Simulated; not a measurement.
TbSe (Fm-3m), DFT, PBE, PAW with the program's default frozen-core files, scalar-relativistic.

Command: `dft run input.yaml --threads 2 --pin off --max-ram 4096MiB --backend cpu --events-out ev --progress --plain --runs-dir out`

```yaml
crystal:
  lattice:
    - [0.0, 2.8705, 2.8705]
    - [2.8705, 0.0, 2.8705]
    - [2.8705, 2.8705, 0.0]
  atoms:
    - { symbol: Tb, position: [0.0, 0.0, 0.0], spin: 5.6 }
    - { symbol: Se, position: [0.5, 0.5, 0.5] }
magnetization:
  spin_polarized: true
kpoints:
  mp_grid: { grid: [11, 11, 11] }
scf:
  occupations: { method: tetrahedron }
hamiltonian:
  xc: pbe
  pseudopotentials: { kind: paw }
output:
  forces: true
  stress: true
  eigenvalues: true
  eigenstates:
    nscf_kmesh: { grid: [11, 11, 11] }
    top_band: c38
    magnetocrystalline_anisotropy: {}
```

Output:

```
Error: output.eigenstates.magnetocrystalline_anisotropy with scf.occupations.method: tetrahedron|tetrahedron_uncorrected — the magnetisation that the coupling raises across the run's is a sum over pairs of states by fillings that are a function of the level alone, which those of the tetrahedra are not; fill the bands by a smearing, or drop magnetocrystalline_anisotropy
```

**Question.** What is wrong with this input?

**Answer.** The force-theorem output refuses tetrahedron occupations.

Timing: the run behind this (2 atoms in its input) lasted 0.03 s of wall time on 2 threads of Intel Xeon Platinum 8259CL (Skylake/Cascade Lake). The host was shared, so the time is rough. The program was a development build.
